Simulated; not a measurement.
Density of states of NaSbTe$_{2}$ (R-3m, a = 4.430 Å, b = 4.430 Å, c = 22.867 Å, α = 90.00°, β = 90.00°, γ = 120.00°), in states per eV and primitive cell, averaged over bins of 0.3 eV. Computed with an electronic-structure code, DFT PBE, scalar-relativistic, plane waves, PAW.

Settings: cutoff 420 eV, Γ-centred mesh 9×9×9 on the computed 4-atom cell, Gaussian smearing of 0.02 eV; no spin polarisation.

The cell is relaxed at this level. The states (both spins) are summed by tetrahedra on a 14×14×14 mesh at the self-consistent density. Energies are bin centres; the table starts no lower than −8 eV and ends at 6 eV, or lower where the solved bands end.

The gap is 0.71 eV at this level, with the zero inside it.

```csv
E − E_F (eV),total,Te 5p,Sb 5p,Na 3s,Sb 5s
-7.90,0.86,0.11,0.01,0.02,0.44
-7.60,0.53,0.07,0.00,0.01,0.26
-7.30,0.00,0.00,0.00,0.00,0.00
-7.00,0.00,0.00,0.00,0.00,0.00
-6.70,0.00,0.00,0.00,0.00,0.00
-6.40,0.00,0.00,0.00,0.00,0.00
-6.10,0.00,0.00,0.00,0.00,0.00
-5.80,0.00,0.00,0.00,0.00,0.00
-5.50,0.00,0.00,0.00,0.00,0.00
-5.20,0.00,0.00,0.00,0.00,0.00
-4.90,0.00,0.00,0.00,0.00,0.00
-4.60,1.01,0.58,0.39,0.01,0.00
-4.30,2.67,1.54,1.00,0.05,0.00
-4.00,1.79,1.06,0.63,0.04,0.00
-3.70,2.39,1.40,0.86,0.05,0.01
-3.40,3.29,1.93,1.16,0.09,0.01
-3.10,3.73,2.21,1.32,0.08,0.01
-2.80,2.17,1.30,0.73,0.07,0.01
-2.50,1.52,0.92,0.51,0.05,0.01
-2.20,2.07,1.51,0.39,0.10,0.02
-1.90,3.61,2.94,0.34,0.16,0.07
-1.60,3.52,3.07,0.16,0.11,0.08
-1.30,4.49,4.11,0.10,0.05,0.11
-1.00,3.95,3.57,0.07,0.03,0.20
-0.70,2.39,1.97,0.04,0.01,0.31
-0.40,1.41,1.17,0.01,0.00,0.19
-0.10,0.00,0.00,0.00,0.00,0.00
0.20,0.00,0.00,0.00,0.00,0.00
0.50,0.03,0.00,0.02,0.00,0.00
0.80,0.49,0.12,0.26,0.04,0.00
1.10,1.53,0.40,0.77,0.19,0.00
1.40,3.65,1.15,1.82,0.32,0.01
1.70,3.00,1.02,1.49,0.20,0.00
2.00,4.80,1.79,2.36,0.10,0.00
2.30,3.47,1.33,1.66,0.06,0.01
2.60,1.85,0.71,0.85,0.05,0.00
2.90,1.19,0.47,0.54,0.03,0.00
3.20,0.32,0.01,0.01,0.01,0.00
3.50,0.66,0.03,0.02,0.02,0.00
3.80,1.12,0.04,0.02,0.05,0.00
4.10,1.57,0.07,0.03,0.12,0.00
4.40,1.80,0.11,0.04,0.23,0.01
4.70,2.13,0.15,0.04,0.39,0.01
5.00,3.17,0.25,0.08,0.64,0.01
5.30,3.55,0.30,0.10,0.75,0.01
5.60,3.39,0.32,0.14,0.68,0.01
```

The columns after the total are the main Löwdin projections on the occupied valence shells of the potentials; 1 other is left out. The rest of the total lies in those, in shells that are empty in the free atom, which aren't projected, and between the atoms.

Spin-orbit coupling is left out, which matters for the bands of heavy elements.

Whether NaSbTe2 exists in this form wasn't checked.

Cost: 1 run of about 1.7 core-minutes, on Arm Neoverse V2 (shared hosts).